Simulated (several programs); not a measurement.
## What each method gives for CsH (Fm-3m)

A 2-atom cell of CsH started from a crystallographic database with hydrogen sites as listed, relaxed with r2SCAN in the unnamed code, was computed with several methods. The symmetry is Fm-3m (No. 225, cubic); conventional cell a = 6.378 Å, 32.44 Å³ an atom. Around Cs lie 6 H at 3.19 Å; around H lie 6 Cs at 3.19 Å. No spin polarisation and no zero-point or thermal motion.

```cif
data_structure
_symmetry_space_group_name_H-M 'Fm-3m'
_symmetry_Int_Tables_number 225
_cell_length_a 6.3784
_cell_length_b 6.3784
_cell_length_c 6.3784
_cell_angle_alpha 90.000
_cell_angle_beta 90.000
_cell_angle_gamma 90.000
_cell_volume 259.50
loop_
_atom_site_label
_atom_site_type_symbol
_atom_site_symmetry_multiplicity
_atom_site_Wyckoff_symbol
_atom_site_fract_x
_atom_site_fract_y
_atom_site_fract_z
_atom_site_occupancy
Cs1 Cs 4 a 0.00000 0.00000 0.00000 1
H1 H 4 b 0.50000 0.00000 0.00000 1
```

Gaps and times are for a single point on this cell; volume and bulk modulus come from each method's own relaxation or energy curve at fixed shape. Times are rough, from shared hosts (Arm Neoverse V2; Intel Xeon 6975P-C; NVIDIA H100 80GB HBM3), and each method has its own mesh and cell size. PM6 (MOPAC), PM7 (MOPAC), GFN1-xTB (tblite), GFN2-xTB (tblite) treat a cluster of cells at its zone centre, which samples few k points: where these miss a band edge, the gap comes out too large for that reason alone. Gaps from k meshes are read at a limited set of points (mesh, symmetry points, PBE's band edges), so each method's own least gap may be somewhat smaller. xTB and the PM methods were fitted mostly to molecules, and can miss a solid's gap by electronvolts. Minimal bases can be far off for gaps. PBE/DZVP lies far from plane-wave PBE here, an effect of basis or sampling. Times of the plane-wave ladder aren't listed, since it ran on unlike processors and cards. GLLB-SC's gap includes the derivative discontinuity. G0W0 is at finite bands, cutoff and mesh. d marks a direct gap, i an indirect one (no mark: not told apart), a dash a value that wasn't computed or didn't pass its checks.

| method | kind | gap (eV) | own volume (Å³/atom) | bulk modulus (GPa) | atoms computed | processor time |
| --- | --- | --- | --- | --- | --- | --- |
| PBEsol | semilocal | – | 30.62 | – | 2 | – |
| light PBE (260 eV and a coarse mesh) | light plane-wave | 2.32 d | 33.32 | 9 | 2 | 0.54 s |
| PM7 (MOPAC) | semi-empirical | 7.46 | – | – | cluster | – |
| PM6 (MOPAC) | semi-empirical | 4.25 | – | – | cluster | – |
| GFN1-xTB (tblite) | tight binding | 5.32 | – | – | cluster | – |
| PBE | semilocal | 2.33 d | 33.28 | 9 | 2 | – |
| LDA | semilocal | 1.96 d | 28.45 | – | 2 | – |
| GFN2-xTB (tblite) | tight binding | 4.39 | – | – | cluster | – |
| r2SCAN | semilocal | 2.68 d | 32.44 | 10 | 2 | – |
| GLLB-SC (GPAW) | model potential | 5.72 | – | – | 2 | – |
| PBE/SZV (CP2K) | small basis | 0.21 d | – | – | 2 | – |
| PBE+SOC | semilocal | 2.33 d | – | – | 2 | – |
| PBE/DZVP (CP2K) | small basis | 1.91 d | – | – | 2 | – |
| G0W0@PBE (260 eV screening cutoff) | many-body | 4.25 | – | – | 2 | – |
| G0W0@LDA (140 eV screening cutoff) | many-body | 4.00 | – | – | 2 | – |
| G0W0@HSE06 (180 eV screening cutoff) | many-body | 4.84 | – | – | 2 | – |
| G0W0@PBE0 (180 eV screening cutoff) | many-body | 5.10 | – | – | 2 | – |
| PBE/single zeta (GPAW) | small basis | 2.29 d | – | – | 2 | – |
| G0W0@r2SCAN (210 eV screening cutoff) | many-body | 4.53 | – | – | 2 | – |
| PBE0 | hybrid | 3.97 d | – | – | 2 | – |
| HSE06 | hybrid | 3.26 d | 32.85 | – | 2 | – |
| DDH-PBE0 | hybrid | 4.49 d | – | – | 2 | – |
| HSE06+SOC | hybrid | 3.26 d | – | – | 2 | – |
| r2SCAN0 | hybrid | 4.14 d | – | – | 2 | – |
| r2SCANh | hybrid | 3.26 d | – | – | 2 | – |

Against HSE06 (3.26 eV) and with closed or daggered gaps left aside, the nearest gap at the points sampled is that of r2SCANh (0.00 eV) and the farthest that of PM7 (MOPAC) (+4.20 eV). HSE06 is only a yardstick of convenience, and nearness to it can be luck.

Volumes against r2SCAN's: PBEsol -5.6 %, light PBE (260 eV and a coarse mesh) +2.7 %, PBE +2.6 %, LDA -12.3 %, HSE06 +1.3 %.

Only the rows marked +SOC include spin-orbit coupling.
